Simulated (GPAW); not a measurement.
Runs of GPAW 26.7.0 on NbRu. The structure is monoclinic, space group C2/m (No. 12). The conventional cell has a = 4.658 Å, b = 3.274 Å, c = 4.237 Å, α = 90.00°, β = 90.20°, γ = 90.00°. Around Ru (site symmetry 2/m) lie 4 Nb at 2.68 Å and 4 Ru at 2.85 Å. Around Nb (site symmetry 2/m) lie 4 Ru at 2.68 Å and 4 Nb at 2.85 Å. The cell comes from a database or a generator and needn't be the stable form of this composition.

| task | level | potentials or basis | cell | k mesh | optimizer | fmax | max steps | convergence | band path | mesh quality | gap on the mesh (eV) | pressure (GPa) | relaxed volume (Å³/atom) |
| --- | --- | --- | --- | --- | --- | --- | --- | --- | --- | --- | --- | --- | --- |
| relaxation of cell and atoms | PBEsol+D3(BJ)+ATM | PAW data sets generated in the run's folder for this functional, pw | relaxed | 7 × 7 × 4 | BFGS | 0.02 eV/Å | 60 | density=1e-05 forces=0.0001 | - | coarse | none | 0.1 | 14.97 |
| relaxation of cell and atoms | PBEsol+D4 | PAW data sets generated in the run's folder for this functional, pw | relaxed | 7 × 7 × 4 | BFGS | 0.02 eV/Å | 60 | density=1e-05 forces=0.0001 | - | coarse | none | 0.0 | 15.17 |
| relaxation of cell and atoms | PBEsol | PAW data sets generated in the run's folder for this functional, pw | relaxed | 7 × 7 × 4 | BFGS | 0.02 eV/Å | 60 | density=1e-05 forces=0.0001 | - | coarse | none | 0.0 | (c) |
| single point | PBEsol | PAW data sets generated in the run's folder for this functional, pw | as given | 10 × 10 × 6 | - | - | - | - | - | not flagged | none | -10.8 | - |
| band structure | LDA | the program's PAW data sets (release 1.2.1) made for this functional, pw | as given | 7 × 7 × 4 | - | - | - | - | GYFLI,I1ZHF1,H1Y1XGN,MG | coarse | - | -15.5 | - |
| relaxation of cell and atoms | PBEsol+D3(BJ) | PAW data sets generated in the run's folder for this functional, pw | relaxed | 7 × 7 × 4 | BFGS | 0.02 eV/Å | 60 | density=1e-05 forces=0.0001 | - | coarse | none | 0.0 | 14.87 |
| band structure | PBEsol | PAW data sets generated in the run's folder for this functional, pw | as given | 7 × 7 × 4 | - | - | - | - | GYFLI,I1ZHF1,H1Y1XGN,MG | coarse | - | (b) | - |
| relaxation of cell and atoms | PBEsol+D3 | PAW data sets generated in the run's folder for this functional, pw | relaxed | 7 × 7 × 4 | BFGS | 0.02 eV/Å | 60 | density=1e-05 forces=0.0001 | - | coarse | none | 0.0 | (a) |

Alike in all rows: no spin polarisation; cutoff (eV) 600; smearing fermi-dirac 0.05 eV.

Q: Estimate the missing entries.

A: (a) 14.91; (b) -10.5; (c) 15.33.

Caveats: some runs use coarse meshes; the real-space grid changes only in steps as the cell moves (some runs); pairwise dispersion overbinds metals, which lowers pressure and volume (some runs).

A k mesh can miss the band edges, and the runs leave out spin-orbit coupling on Nb, Ru.

A gap of «none» marks a metal or a gap under the smearing width.

Not every run made on this cell is shown here.

Cost: 8 timed runs behind this (inputs of 2 atoms) needed 57 s to 4 min of wall time each (median 3.8 min), on one thread of Arm Neoverse V2. For example: LDA band structure, 57 s; PBEsol band structure, 60 s; PBEsol single point, 1.7 min; PBEsol+D4 cell relaxation, 3.8 min; PBEsol+D3(BJ) cell relaxation, 4 min; PBEsol+D3 cell relaxation, 4 min. This isn't a like-for-like benchmark. The hosts were shared with other jobs, which can slow a run.
